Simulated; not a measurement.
EuZn (Pm-3m): couplings from the magnetic force theorem

```xyz
4
Lattice="3.8080 0.0000 0.0000 0.0000 3.8080 0.0000 0.0000 0.0000 7.6160" Properties=species:S:1:pos:R:3 pbc="T T T"
Eu    0.0000    0.0000    0.0000
Eu    0.0000    0.0000    3.8080
Zn    1.9040    1.9040    1.9040
Zn    1.9040    1.9040    5.7120
```

The geometry is a structure as deposited in COD, repeated to hold the magnetic orders, held fixed and not relaxed.

Functional, mesh and filling: PBE, 8×8×4 k mesh, Fermi–Dirac smearing of 0.025 eV. PAW means the program on its default frozen-core files. Site moments are integrated in spheres about the atoms. Start moments (μB): Eu1 6.8, Eu2 -6.8.

Site moments (μB): Eu1 6.81, Eu2 -6.81, Zn3 0.00, Zn4 0.00. Cell moment 0.00 μB.

Couplings come from the force theorem (directions of the magnetic atoms constrained, all else relaxed) on a 8×8×4 mesh, with E = −Σ J e_i·e_j over ordered pairs of unit vectors, so positive J favours parallel moments.

| pair | count | J PAW (meV) |
| --- | --- | --- |
| Eu1–Eu at 3.81 Å, set 1 | 4 | -1.20 |
| Eu1–Eu at 3.81 Å, set 2 | 2 | -1.90 |
| Eu1–Eu at 5.39 Å, set 1 | 4 | -0.69 |
| Eu1–Eu at 5.39 Å, set 2 | 8 | -0.64 |
| Eu1–Eu at 6.60 Å | 8 | +1.31 |
| Eu1–Eu at 7.62 Å, set 1 | 4 | +0.76 |
| Eu1–Eu at 7.62 Å, set 2 | 2 | +0.85 |
| Eu1–Eu at 8.51 Å, set 1 | 8 | +0.16 |
| Eu1–Eu at 8.51 Å, set 2 | 8 | +0.19 |
| Eu1–Eu at 8.51 Å, set 3 | 8 | +0.08 |

Pairs at one distance with different couplings are listed as sets.

The program reports that this state isn't the lowest of its own couplings. The gain of the softest rotation is smaller than what its band sum leaves out of a whole turn, though, so more bands could change its sign.

The couplings come from one mesh, and their convergence in k wasn't tested.

Without U a semilocal functional puts the f levels too near the Fermi level, which can change moments and the order of magnetic states; site and cell moments are spin moments. The runs typed with the search for lower states off end where their start leads. Spin–orbit coupling is left out although heavy atoms are present. With open f shells a run can end in a state that isn't the lowest. None of this fixes the real material's magnetic order: only patterns that fit the cell were computed, at zero temperature, with a functional that can overstate moments.

Run time: the run behind this (4 atoms in its input) took 4.6 min on 2 threads of Arm Neoverse V1, with a peak memory of 1.8 GiB. The command was `dft run input.yaml --threads 2 --pin off --max-ram 6144MiB --backend cpu --events-out ev --progress --plain --runs-dir out`. The host was shared, so the time is rough. The program was a development build.
